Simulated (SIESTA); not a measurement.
The system is SnPt.

```
CELL_PARAMETERS angstrom
4.10140 0.00000 0.00000
-2.05070 3.55192 0.00000
0.00000 0.00000 5.44050
ATOMIC_POSITIONS crystal
Pt 0.00000 0.00000 0.50000
Pt 0.00000 0.00000 0.00000
Sn 0.66667 0.33333 0.75000
Sn 0.33333 0.66667 0.25000
```

* Program: SIESTA 5.4.2
* Task: single point
* Functional: PBE
* Potentials or basis: PseudoDojo 0.4 standard (PBE files)
* Basis: DZP (energy shift 0.003 Ry; two zetas on semicore shells)
* Grid cutoff: 800 Ry
* Energy shift: 0.003 Ry
* k mesh: 8 × 8 × 5
* Occupations: fermi-dirac, width 0.05 eV
* Spin: no spin polarisation

On this cell: pressure 9.9 GPa; largest force under 0.003 eV/Å; band gap on the k mesh none (metal or under the smearing width).

The same run follows on a disturbed copy (atoms moved at random, drawn with an rms of 0.05 Å):

```xyz
4
Lattice="4.1014 0.0000 0.0000 -2.0507 3.5519 0.0000 0.0000 0.0000 5.4405" Properties=species:S:1:pos:R:3 pbc="T T T"
Pt   -0.0266    0.0179    2.7687
Pt    0.0000    0.0012   -0.0064
Sn    1.9898    1.1461    4.1438
Sn   -0.0228    2.3977    1.3759
```

**Question.** What changes?

**Answer.** The energy (extrapolated to zero smearing) moves by +16.5 meV/atom; pressure 10.4 GPa; largest force 1.154 eV/Å; band gap on the k mesh none (metal or under the smearing width).

Forces on the atoms (eV/Å):
```
Pt  -0.220 -0.167 -0.852
Pt  -0.456 -0.149  1.050
Sn   0.620  0.567 -0.398
Sn   0.056 -0.251  0.196
```

Stress tensor (GPa, compression positive):
```
11.96  1.13 -0.15
 1.13  8.57 -0.21
-0.15 -0.21 10.63
```

Caveats: short orbitals over semicore shells can move pressures by several GPa; the basis of atomic orbitals isn't converged, which shifts pressures, moduli and gaps.

Timing: of two timed runs behind this (PBE single point; inputs of 4 atoms), the shorter took 2.3 min of wall time and the longer 3.6 min, on one thread of Intel Xeon Platinum 8488C (Sapphire Rapids). Launch command: `siesta < SnPt.fdf > SnPt.out 2>&1`. The hosts were shared with other jobs.
